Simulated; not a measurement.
# CuTe under changes of volume

One of the cells (22.451 Å³/atom); the others are scaled copies at fixed shape and fractional positions:

```xyz
4
Lattice="3.1550 0.0000 0.0000 0.0000 4.0920 0.0000 0.0000 0.0000 6.9560" Properties=species:S:1:pos:R:3 pbc="T T T"
Te    1.5775    2.0460    5.4166
Te    0.0000    0.0000    1.5394
Cu    1.5775    0.0000    3.8070
Cu    0.0000    2.0460    3.1490
```

| Item | Value |
| --- | --- |
| Program | unnamed code |
| Functional | LDA |
| Potentials or basis | built-in PAW |
| Cutoff | 420 eV (not typed: the program's choice for these potentials) |
| k mesh | 8 × 7 × 4 |
| Occupations | fermi-dirac, width 0.05 eV |
| Spin | no spin polarisation |

```tsv
volume (Å³/atom)	energy over the lowest point (meV/atom)	pressure (GPa)	largest force (eV/Å)
21.104	0.00	-0.6	0.159
21.553	?	?	?
22.002	12.48	-3.7	0.348
22.451	24.85	-5.0	0.519
22.900	40.68	-6.2	0.676
23.349	59.54	-7.2	0.818
23.798	81.06	-8.1	0.949
```

**Question.** What does the run at 21.553 Å³/atom give?

**Answer.** Energy over the lowest point 4.03 meV/atom; pressure -2.2 GPa; largest force 0.161 eV/Å.

Worked out: A Birch-Murnaghan fit of order 3 (a polynomial in V^(-2/3)) to the other rows has its minimum at 20.96 Å³/atom, just outside them, with B0 = V·E''(V) = 87 GPa and B' = 4.9 at fixed shape and positions, which overstates the stiffness. It gives 4.02 meV/atom at 21.553 Å³/atom, against the run's 4.03, and -dE/dV = -2.3 GPa, against -2.2.

Energies are extrapolated to zero smearing.

Caveats: the PAW data sets come from PBE, with cores solved anew for the run's functional, which leaves a small shift of forces and pressure.

Cost: 7 timed runs behind this (LDA single point; inputs of 4 atoms) took 12 to 18 s of wall time each (median 13 s), on 2 threads of Intel Xeon at 2.5 GHz (Skylake/Cascade Lake). Launch command: `dft run input.yaml --threads 2 --pin off --max-ram 5632MiB --backend cpu --events-out ev --progress --plain --runs-dir out`. The hosts were shared, so the times are rough. The program was a development build.
